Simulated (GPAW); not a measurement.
# MnPd (Pm-3m) in GPAW: notebook, part 2 of 2

GPAW 26.7.0. Earlier steps stand in the parts before.

### 3 Single point, LDA+U, collinear spin, ferromagnetic start

The input, run.py:

```python
from ase.dft.bandgap import bandgap
from ase.io import read, write
from ase.units import GPa
from gpaw import GPAW, PW

atoms = read('POSCAR')
atoms.set_initial_magnetic_moments([0.0, 4.0])

calc = GPAW(mode=PW(600),
            xc='LDA',
            kpts={'size': (9, 9, 9), 'gamma': True},
            occupations={'name': 'fermi-dirac', 'width': 0.05},
            setups={'Pd': ':d,4.0'},
            nbands=29,
            convergence={'density': 1e-05, 'energy': 1e-05},
            maxiter=150,
            txt='gpaw.txt')
atoms.calc = calc
energy = atoms.get_potential_energy()
forces = atoms.get_forces()
stress = atoms.get_stress()
calc.write('gs.gpw')
write('result.traj', atoms)
print(f'Energy: {energy:.6f} eV')
print('Forces (eV/A):')
print(forces.round(4))
print('Stress (GPa):', (stress / GPa).round(3))
print('Moments:', calc.get_magnetic_moments().round(3))
print('Fermi level:', round(calc.get_fermi_level(), 4), 'eV')
print(f'Gap: {bandgap(calc)[0]:.4f} eV, direct: {bandgap(calc, direct=True)[0]:.4f} eV')
```

The input, POSCAR:

```
MnPd
1.0
    3.1101250800      0.0000000000      0.0000000000
    0.0000000000      3.1101250800      0.0000000000
    0.0000000000      0.0000000000      3.1101250800
Pd Mn
1 1
Direct
    0.5000000000      0.5000000000      0.5000000000
    0.0000000000      0.0000000000      0.0000000000
```

Potentials or basis: the program's PAW data sets (release 1.2.1) made for this functional, pw.

Command:

```console
> OMP_NUM_THREADS=1 python run.py
```

The run converged. Its results:

```yaml
Free_energy: -14.6936 eV
Pressure: -11.6 GPa
Band_gap_on_the_k_mesh: none (metal or under the smearing width)
Net_moment: 4.35 μB per cell
Site_moments: Pd +0.34; Mn +3.76 μB
```

Levels at points of the mesh, in eV from the Fermi level:
Spin up:
| k point | band 16 | band 17 | band 18 | band 19 | band 20 | band 21 |
| --- | --- | --- | --- | --- | --- | --- |
| (0.00, 0.00, 0.00) | -0.98 | -0.98 | -0.98 | 7.87 | 7.87 | 7.87 |
Spin down:
```csv
k point,band 11,band 12,band 13,band 14,band 15,band 16
"(0.00, 0.00, 0.00)",-2.84,-2.84,-2.84,0.93,0.93,2.12
```

Caveat: the U is typed as a test and isn't derived for this compound.

### 4 Single point, LDA+U, collinear spin, ferromagnetic start

run.py, as its differences from that of step 3:

```diff
@@ -12,3 +12,3 @@
             occupations={'name': 'fermi-dirac', 'width': 0.05},
-            setups={'Pd': ':d,4.0'},
+            setups={'Pd': ':d,5.0'},
             nbands=29,
```

POSCAR is that of step 3.

Potentials or basis: the program's PAW data sets (release 1.2.1) made for this functional, pw.

Command:

```console
> OMP_NUM_THREADS=1 python run.py
```

gpaw.txt:

```text
__  _  _
 | _ |_)|_||  |
 |__||  | ||/\| - 26.7.0

Input parameters:
  mode=PW(ecut=600.0),
  convergence={'density': 1e-05, 'energy': 1e-05},
  kpts=MonkhorstPack(size=(9, 9, 9), gamma=True),
  maxiter=150,
  nbands=29,
  occupations=Occupations(name='fermi-dirac', width=0.05),
  setups={'Pd': ':d,5.0'},
  xc=XC(name='LDA')

Diagonalizing LCAO Hamiltonian
Converting LCAO to pw mode
   .-------.
  /|       |
 * |       |
 | |  Pd   |
 | .-------.
 |/       /
 Mn------*

Atoms  # Å, Bohr magnetons
|   | symbol |        x |        y |        z |    initial magnetic moments |
|---|--------|----------|----------|----------|-----------------------------|
| 0 |     Pd | 1.555063 | 1.555063 | 1.555063 | ( 0.0000,  0.0000,  0.0000) |
| 1 |     Mn | 0.000000 | 0.000000 | 0.000000 | ( 0.0000,  0.0000,  4.0000) |

Unit cell  # Å
| periodic |        x |        y |        z |  lengths |    angles |
|----------|----------|----------|----------|----------|-----------|
|      yes | 3.110125 | 0.000000 | 0.000000 | 3.110125 | 90.000000 |
|      yes | 0.000000 | 3.110125 | 0.000000 | 3.110125 | 90.000000 |
|      yes | 0.000000 | 0.000000 | 3.110125 | 3.110125 | 90.000000 |

Number of symmetries: 48
Symmetry operations  # r_c * U_cc + t_c -> r_c
|    | kind |            matrix            |
|----|------|------------------------------|
|  0 |  E   |  1, 0, 0,  0, 1, 0,  0, 0, 1 |
|  1 |  σ   |  1, 0, 0,  0, 1, 0,  0, 0,-1 |
|  2 |  σ   |  1, 0, 0,  0, 0, 1,  0, 1, 0 |
|  3 |  C4  |  1, 0, 0,  0, 0, 1,  0,-1, 0 |
[... 207 lines left out ...]
  Spinorbit:         0.000000
  ----------------------------
  Free energy:     -14.514913
  Extrapolated:    -14.506787

dipole moment: (-6.989509, -6.989509, -6.989509)  # |e|*Ang

Total magnetic moment: (0.000000, 0.000000, 4.353464)

Local magnetic moments
|        x |        y |        z |
|----------|----------|----------|
| 0.000000 | 0.000000 | 0.328360 |  # Pd   0
| 0.000000 | 0.000000 | 3.782375 |  # Mn   1

Fermi level: 8.004
Eigenvalues  # (at kpt = [0.000, 0.000, 0.000])
| band index |      eig [eV] | occ [0-1] |      eig [eV] | occ [0-1] |
|------------|---------------|-----------|---------------|-----------|
|          0 |       -72.428 |     1.000 |       -68.352 |     1.000 |
|        ... |               |           |               |           |
|          8 |         2.014 |     1.000 |         3.061 |     1.000 |
|          9 |         2.014 |     1.000 |         3.061 |     1.000 |
|         10 |         4.142 |     1.000 |         5.039 |     1.000 |
|         11 |         4.142 |     1.000 |         5.039 |     1.000 |
|         12 |         4.142 |     1.000 |         5.039 |     1.000 |
|         13 |         5.947 |     1.000 |         8.917 |     0.000 |
|         14 |         5.947 |     1.000 |         8.917 |     0.000 |
|         15 |         6.954 |     1.000 |        10.116 |     0.000 |
|         16 |         6.954 |     1.000 |        10.116 |     0.000 |
|         17 |         6.954 |     1.000 |        10.116 |     0.000 |
|         18 |        15.963 |     0.000 |        16.663 |     0.000 |
|         19 |        15.963 |     0.000 |        16.663 |     0.000 |
|         20 |        15.963 |     0.000 |        16.663 |     0.000 |
|         21 |        22.221 |     0.000 |        23.632 |     0.000 |
|         22 |        22.221 |     0.000 |        23.632 |     0.000 |
|        ... |               |           |               |           |
|         28 |        33.843 |     0.000 |        34.420 |     0.000 |

No gap
No difference between direct/indirect transitions

Forces  # eV/Ang
|        x |        y |        z |
|----------|----------|----------|
| -0.00000 | -0.00000 | -0.00000 |  # Pd   0
|  0.00000 |  0.00000 |  0.00000 |  # Mn   1

Stress tensor  # eV/Ang^3
|        x |        y |        z |
|----------|----------|----------|
| 0.072013 | 0.000000 | 0.000000 |
| 0.000000 | 0.072013 | 0.000000 |
| 0.000000 | 0.000000 | 0.072013 |

# Writing to gs.gpw (mode='')
```

What came out:

```yaml
Free_energy: -14.5149 eV
Pressure: -11.5 GPa
Band_gap_on_the_k_mesh: none (metal or under the smearing width)
Net_moment: 4.35 μB per cell
Site_moments: Pd +0.33; Mn +3.78 μB
```

Caveat: the U is typed as a test and isn't derived for this compound.

### 5 Single point, LDA+U, collinear spin, ferromagnetic start

run.py, as its differences from that of step 4:

```diff
@@ -12,3 +12,3 @@
             occupations={'name': 'fermi-dirac', 'width': 0.05},
-            setups={'Pd': ':d,5.0'},
+            setups={'Pd': ':d,6.0'},
             nbands=29,
```

POSCAR is that of step 4.

Command:

```console
> OMP_NUM_THREADS=1 python run.py
```

The run converged. Its results:

```
Free energy            : -14.3733 eV
Pressure               : -11.4 GPa
Band gap on the k mesh : none (metal or under the smearing width)
Net moment             : 4.35 μB per cell
Site moments           : Pd +0.31; Mn +3.80 μB
```

Levels at points of the mesh, in eV from the Fermi level:
Spin up:
| k point | band 15 | band 16 | band 17 | band 18 | band 19 | band 20 | band 21 | band 22 |
| --- | --- | --- | --- | --- | --- | --- | --- | --- |
| (0.00, 0.00, 0.00) | -2.12 | -1.11 | -1.11 | -1.11 | 8.05 | 8.05 | 8.05 | 14.21 |
Spin down:
```csv
k point,band 10,band 11,band 12,band 13,band 14,band 15,band 16,band 17
"(0.00, 0.00, 0.00)",-5.08,-3.10,-3.10,-3.10,0.89,0.89,2.11,2.11
```

Caveat: the U is typed as a test and isn't derived for this compound. The state reached can hang on the start; a lower one may exist.

### 6 Single point, LDA+U, collinear spin, ferromagnetic start

run.py, as its differences from that of step 5:

```diff
@@ -12,3 +12,3 @@
             occupations={'name': 'fermi-dirac', 'width': 0.05},
-            setups={'Pd': ':d,6.0'},
+            setups={'Pd': ':d,8.0'},
             nbands=29,
```

POSCAR is that of step 5.

Potentials or basis: the program's PAW data sets (release 1.2.1) made for this functional, pw.

Command:

```console
> OMP_NUM_THREADS=1 python run.py
```

It converged, with:

```
Free energy            : -14.2078 eV
Pressure               : -11.1 GPa
Band gap on the k mesh : none (metal or under the smearing width)
Net moment             : 4.33 μB per cell
Site moments           : Pd +0.25; Mn +3.83 μB
```

Levels at points of the mesh, in eV from the Fermi level:
Spin up:
| k point | band 15 | band 16 | band 17 | band 18 | band 19 | band 20 | band 21 | band 22 |
| --- | --- | --- | --- | --- | --- | --- | --- | --- |
| (0.00, 0.00, 0.00) | -2.25 | -1.21 | -1.21 | -1.21 | 8.24 | 8.24 | 8.24 | 14.20 |
Spin down:
```
           k point  band 9  band 10  band 11  band 12  band 13  band 14  band 15  band 16  band 17  band 18
(0.00, 0.00, 0.00)   -5.45    -5.45    -3.40    -3.40    -3.40     0.82     0.82     2.10     2.10     2.10
```

Caveat: the U is typed as a test and isn't derived for this compound.

### 7 Overview

| U | gap on the mesh (eV) | pressure (GPa) | moment (μB) |
| --- | --- | --- | --- |
| Pd d U = 3 eV | none | -11.7 | 4.34 |
| Pd d U = 4 eV | none | -11.6 | 4.35 |
| Pd d U = 5 eV | none | -11.5 | 4.35 |
| Pd d U = 6 eV | none | -11.4 | 4.35 |
| Pd d U = 8 eV | none | -11.1 | 4.33 |

Alike in all rows: task single point; level LDA+U; potentials or basis the program's PAW data sets (release 1.2.1) made for this functional, pw; spin collinear, ferromagnetic start; cell as given; k mesh 9 × 9 × 9; cutoff (eV) 600; smearing fermi-dirac 0.05 eV.

Every run on the cell as given and a fine mesh finds a metal.

Caveats: the U is typed as a test and isn't derived for this compound.

Absolute energies hang on the potentials; compare differences alone.
